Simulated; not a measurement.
Method: DFT PBE, scalar-relativistic, plane waves, PAW. All cells share a 420 eV cutoff and Γ-centred k meshes spaced at most 0.3 Å⁻¹ (0.19 for metals, 2π included).

Temperature and zero-point effects are left out. Only the structures computed here compete, so a lower one can exist. The k mesh leaves about 4 meV/atom of noise in metals. Spin–orbit coupling is left out. No run is spin-polarised.

Task: Which is lower for SrIr2, the MoSi2 (C11b) or the AlB2 structure, and by how much?

Result: The AlB2 structure, by 270 meV/atom. It takes 24.2 Å³/atom against 22.3.

Task: Which is lower for SrIr2, the cubic Laves (C15) or the MoSi2 (C11b) structure, and by how much?

Result: The cubic Laves (C15) structure, by 393 meV/atom. It takes 19.4 Å³/atom against 22.3.

Task: Which is lower for SrIr2, the AlB2 or the cubic Laves (C15) structure, and by how much?

Result: The cubic Laves (C15) structure, by 123 meV/atom. It takes 19.4 Å³/atom against 24.2.

Cost: 8 of the runs behind this (PBE cell relaxation) needed 12 s to 5.5 min of wall time each (median 39 s), on 1 to 2 threads of various Arm Neoverse and Intel Xeon processors (where recorded). Some hosts were shared, and the program was a development build.
